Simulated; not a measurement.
Relativity in Cs

```yaml
crystal:
  lattice:
    - [3.01901, -4.33813, 0.00000]
    - [3.01901, 4.33813, 0.00000]
    - [-2.57494, 0.00000, 4.41389]
  atoms:
    - { symbol: Cs, position: [0.00000, 0.00000, 0.50000] }
```

Conventional cell: a = 6.038 Å, b = 8.676 Å, c = 5.110 Å, α = 90.00°, β = 120.26°, γ = 90.00°.

Structure from Materials Project entry mp-1096915 (possibly hypothetical), not relaxed further.

One fixed cell is solved with r²SCAN by all-electron LAPW under different relativistic treatments. Pressure is positive in compression.

No spin–orbit coupling, which matters for the heavy atoms here.

Sampling and basis: a Γ-centred 9×9×9 k mesh, Fermi–Dirac smearing of 0.08 eV, basis error target 1 meV/atom, no spin polarisation.

```tsv
setting	P (GPa)	lowest level at Γ above −25 eV, from the valence-band top or, without a gap, the Fermi level (eV)
scalar-relativistic	0.14	-24.81
non-relativistic	0.26	-22.79
```

Cost: of two timed runs behind this, the shorter took 15 s of wall time and the longer 21 s, on one thread (processor not recorded). The program was a development build.
